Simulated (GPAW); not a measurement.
Set up this calculation in GPAW 26.7.0, as an ASE script.

| Quantity | Value |
| --- | --- |
| Task | relaxation of cell and atoms |
| Functional | revPBE |
| Dispersion | D4 |
| Potentials or basis | the program's PAW data sets (release 1.2.1) made for this functional |
| Cutoff | 800 eV |
| Basis | pw |
| k mesh | 6 × 6 × 6 |
| Occupations | fermi-dirac, width 0.05 eV |
| Spin | no spin polarisation |
| Maxiter | 150 |
| Optimizer | LBFGS |
| Fmax | 0.02 eV/Å |
| Max steps | 100 |
| Convergence | density=1e-05 forces=0.0001 |

The structure of Cu2O (Cuprite) lies in POSCAR:

```
Cu2O
1.0
    4.2600000000      0.0000000000      0.0000000000
    0.0000000000      4.2600000000      0.0000000000
    0.0000000000      0.0000000000      4.2600000000
Cu O
4 2
Direct
    0.7500000000      0.2500000000      0.7500000000
    0.7500000000      0.7500000000      0.2500000000
    0.2500000000      0.7500000000      0.7500000000
    0.2500000000      0.2500000000      0.2500000000
    0.5000000000      0.5000000000      0.5000000000
    0.0000000000      0.0000000000      0.0000000000
```

The input as run:

run.py

```python
from ase.calculators.mixing import SumCalculator
from ase.filters import FrechetCellFilter
from ase.io import read, write
from ase.optimize import LBFGS
from dftd4.ase import DFTD4
from gpaw import GPAW, PW

atoms = read('POSCAR')

calc = GPAW(mode=PW(800),
            xc='revPBE',
            kpts={'size': (6, 6, 6), 'gamma': True},
            occupations={'name': 'fermi-dirac', 'width': 0.05},
            nbands=51,
            convergence={'density': 1e-05, 'forces': 0.0001},
            maxiter=150,
            txt='gpaw.txt')
atoms.calc = SumCalculator([calc, DFTD4(method='revpbe')])
opt = LBFGS(FrechetCellFilter(atoms), trajectory='relax.traj', logfile='-')
done = opt.run(fmax=0.02, steps=100)
calc.write('gs.gpw')
write('result.traj', atoms)
print('Converged:', done)
print('Cell:', atoms.cell.cellpar().round(4))
print('Volume:', round(atoms.get_volume(), 4))
print(atoms.get_scaled_positions().round(5))
```

Potentials or basis: the program's PAW data sets (release 1.2.1) made for this functional, pw.

The run is started by

```console
$ OMP_NUM_THREADS=1 python run.py
```

Results of the run:

```
Relaxed volume                         : 13.05 Å³/atom
Relaxed cell                           : a = 4.278 Å, b = 4.278 Å, c = 4.278 Å, α = 90.00°, β = 90.00°, γ = 90.00°
Space group after relaxing (to 0.05 Å) : Pn-3m (No. 224)
Energy gained by relaxing              : 1.5 meV/atom
Ionic steps                            : 3
Pressure after relaxing                : 0.0 GPa
Band gap on the k mesh                 : 0.52 eV, direct
Dispersion energy per atom             : -0.606 eV
```

Caveat: with these Cu and Au data sets, volumes or pressures lay over 1.5 % or 2 GPa off other programs in two to four cells of ten; the real-space grid changes only in steps as the cell moves.

It took 120 s on 1 thread of Intel(R) Xeon(R) 6975P-C (Granite Rapids), on a shared host, peak memory 0.33 GiB.
